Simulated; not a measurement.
SrGaGeH, DFT, PBEsol, PAW with the program's default frozen-core files, scalar-relativistic, run on 1 thread of Arm Neoverse V2 on a shared host.

The cell is COD entry 4124013, as deposited and not checked against the literature; nothing was relaxed. The listed cell was then made from it by scaling, straining or moving an atom.

Command: `dft run input.yaml --threads 1 --pin off --max-ram 4096MiB --backend cpu --events-out ev --progress --plain --runs-dir out`

```yaml
crystal:
  lattice:
    - [4.2221017938, 0.021110509, 0.021110509]
    - [-2.0927686598, 3.6458921563, 0.0077269826]
    - [0.0248455, 0.0248455, 4.9691]
  atoms:
    - { symbol: Sr, position: [0.0, 0.0, 0.0] }
    - { symbol: Ga, position: [0.6666666667, 0.3333333333, 0.5585] }
    - { symbol: Ge, position: [0.3333333333, 0.6666666667, 0.4402] }
    - { symbol: H, position: [0.6666666667, 0.3333333333, 0.9056] }
kpoints:
  mp_grid: { grid: [8, 8, 6] }
scf:
  occupations: { method: fermi_dirac, width: 0.03 }
hamiltonian:
  xc: pbesol
  pseudopotentials: { kind: paw }
output:
  forces: true
  stress: true
  eigenvalues: true
  efg: { contact_densities: true }
  write_density: true
  write_potential: true
  elf: true
  volumetric_format: npy
```

(1) How large is the problem that the program sets up?

(2) Estimate the wall time and the peak memory.

(3) And the same cell and mesh by all-electron PAW (datasets made for this crystal), asked for forces, stress, eigenvalues, efg, on the same hardware?

Results:

(1) 196 irreducible k-points, 1479 plane waves at Γ, 23 bands.

(2) 48 s of wall time for 7 SCF iterations, with a peak of 0.63 GiB. Times on shared machines scatter by tens of per cent.

(3) 2.2 min, peak memory 2 GiB.
